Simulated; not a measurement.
AlGaN$_{2}$: strain energy, fitted

AlGaN$_{2}$, P3m1, a = 3.119 Å, c = 5.052 Å. The structure is a Materials Project entry; whether it is the stable form wasn't checked. The program: LDA, PAW, 420 eV, Γ-centred 12×12×6 mesh on 4 atoms, Gaussian smearing 0.02 eV; no spin polarisation. Series: equal strain along all axes, cell held, atoms relaxed; x is the strain in per cent. y is the free energy over the unstrained cell, V0 = 10.644 Å³/atom.

```
x (%) y (meV/atom)
 -6.0             ?
 -4.0        112.47
 -2.0         26.39
  0.0          0.00
  2.0         23.29
  4.0         87.63
  6.0        185.61
```

Problem. Fit y = c2 x² + c3 x³ to the other rows, turn c2 into a modulus, and predict the missing energy.

Solution. Least squares on the rows shown. y = 6.2690 x² − 0.18682 x³. In eV per unit strain² c2 is 62.69; the stiffness is B for this strain (E = 9/2 B V0 ε², shape held): 2 × 62.69 × 160.2 / (9 × 10.644) = 210 GPa. At x = -6.0 the fit asked for gives 266.04 meV/atom. The run gave 269.91 meV/atom, so the fit is 3.87 meV/atom too low, 1.4 % of the span of the series, against an rms of 0.39 meV/atom on the fitted rows. The row lies outside the fitted range. With a term in x⁴ added, a fit to the same known rows predicts 269.46 meV/atom, so most of the miss is curvature that the known rows already hold.

Time and hardware: 14 of the runs behind this (inputs of 4 atoms) needed 9.5 to 27 s of wall time each (median 16 s), on one thread of Intel Xeon at 2.5 GHz (Skylake/Cascade Lake) or virtual AMD Turin (Zen 5). Of these: LDA single point, 12 s; LDA relaxation (6 runs), 18 to 27 s each. The times give a sense of scale, and aren't a controlled comparison. The hosts were shared, so the times are rough. The program was a development build.
